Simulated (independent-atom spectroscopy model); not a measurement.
# Li₂SiO₃: X-ray fluorescence

Material: Li₂SiO₃, density 2.531 g/cm³ (from a cell in the Crystallography Open Database). Simulated primary fluorescence of a thick homogeneous sample (Sherman equation, xraylib cascade cross sections); no secondary enhancement or detector response. Only a fixed set of main lines is modelled (Kα, Kβ; from Sc Lℓ, Lη, Lα, Lβ1-4,6,15, Lγ1-3; from Gd Mα and Mβ, which are rough), and Siegbahn partners within 80 eV are merged at their weighted mean. Lines under 1 keV or 0.3 % are left out.

Input settings:

```yaml
task: "xrf"
elements: ["Li", "Si", "O"]
counts: [2, 1, 3]
density: 2.531   # g/cm^3
photon_energy: 15.0   # keV
incidence_angle: 30   # deg
take_off_angle: 60   # deg
```

Conditions: 15 keV photons, incidence 30°, take-off 60° from the surface.

```tsv
energy (keV)	assignment	relative intensity	depth (μm)
1.740	Si Kα1,2	100.0	5.1
1.836	Si Kβ1,3	3.2	5.9
```

The depth is the 1/e sampling depth of each line in this geometry.

No peak is listed for Li, O: its lines are not excited, lie outside the range or fall under the cut.
